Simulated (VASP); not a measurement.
Here is a VASP 6.6.1 calculation.

Contents of INCAR:

```
PREC = Accurate
ENCUT = 520
EDIFF = 1E-7
ISMEAR = 0
SIGMA = 0.02
LREAL = False
LASPH = True
NELM = 100
ALGO = Normal
ISIF = 2
LWAVE = False
LCHARG = False
GGA = PS
```

File KPOINTS:

```
Automatic mesh
0
Gamma
  9 9 6
```

POSCAR

```
BeF2
1.0
    4.7282500000      0.0000000000      0.0000000000
   -2.3641200000      4.0947800000      0.0000000000
    0.0000000000      0.0000000000      5.1892300000
Be F
3 6
Direct
    0.4665700000      0.0000000000      0.3333300000
    1.0000000000      0.4665700000      0.6666700000
    0.5334300000      0.5334300000      0.0000000000
    0.4138800000      0.2728200000      0.2179900000
    0.7271800000      0.1410600000      0.5513300000
    0.8589400000      0.5861200000      0.8846600000
    0.2728200000      0.4138800000      0.7820100000
    0.1410600000      0.7271800000      0.4486700000
    0.5861200000      0.8589400000      0.1153400000
```

Potentials or basis: VASP PAW PBE potentials, release 64 (Be, F).

The run is started by

```console
$ cat potpaw_PBE.64/Be/POTCAR potpaw_PBE.64/F/POTCAR > POTCAR
$ mpirun -np 1 vasp_std > vasp.out
```

Problem. What does it give for the largest force?

Solution. 0.004 eV/Å.

Problem. Predict the pressure.

Solution. 0.2 GPa.

Problem. Predict the band gap on the k mesh.

Solution. 8.40 eV, indirect (least direct gap 8.55 eV).

Forces on the atoms (eV/Å):
```
Be   0.004  0.000  0.000
Be  -0.002  0.003  0.000
Be  -0.002 -0.004  0.000
F   -0.001  0.004 -0.001
F   -0.003 -0.003 -0.001
F    0.004 -0.001 -0.001
F    0.004  0.002  0.001
F   -0.001 -0.004  0.001
F   -0.003  0.002  0.001
```

Caveat: the PAW data sets were made with another functional, which shifts forces and pressure a little; an odd mesh through Γ misses points on the zone boundary, where band edges often lie. As with any semilocal functional, this PBEsol gap is likely too small.

Run time: the PBEsol single point behind this (9 atoms in its input) needed 2.7 min (wall time) on one MPI rank of Intel Xeon 6975P-C (Granite Rapids). The host was shared, so the time is rough.
